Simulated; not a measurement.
SrC2: a fit and a missing row

SrC2, C2/c, a = 6.955 Å, b = 4.368 Å, c = 7.727 Å, β = 107.5°. The structure is a COD entry; whether it is the stable form wasn't checked. The program: PBEsol, PAW, 420 eV, Γ-centred 8×8×4 mesh on 6 atoms, Gaussian smearing 0.02 eV; no spin polarisation. Shape and atoms are relaxed at each volume; pressure is positive in compression.

```tsv
V (Å³/atom)	P (GPa)
17.533	3.18
18.092	1.46
18.652	0.00
19.211	-1.28
19.771	?
```

Task: Take V0 = 18.652 Å³/atom, fit the third-order Birch–Murnaghan form to the other rows, and predict the missing pressure.

Result: With the Eulerian strain f = ½[(V0/V)^(2/3) − 1] and y = P/[3f(1 + 2f)^(5/2)], the form is the line y = B0 + 1.5 B0 (B0′ − 4) f. Rows (f, y): 0.02105, 45.4; 0.01027, 45.0; -0.00975, 46.0. Means f = 0.007190, y = 45.467; Σ(Δf)² = 0.0004885, ΣΔfΔy = -0.01140; the slope is their ratio. y = 45.63 − 23.33 f GPa, so B0 = 45.6 GPa and B0′ = 4 + 2 × (-23.33)/(3 × 45.63) = 3.66. At V = 19.771, f = -0.01905, y = 46.07 and P = -2.39 GPa. The run gave -2.39 GPa, the same to the digits shown. The form still works here, 33 % of the fitted range beyond its end.

Wall-clock times with 6 atoms in the input, where recorded: PBEsol cell relaxation, 86 s on one thread of Intel Xeon Platinum 8259CL (Skylake/Cascade Lake); PBEsol fixed-volume relaxation (7 runs), 88 s to 2.2 min each on one thread of Arm Neoverse V1. This isn't a like-for-like benchmark. The hosts were shared, and the program was a development build.
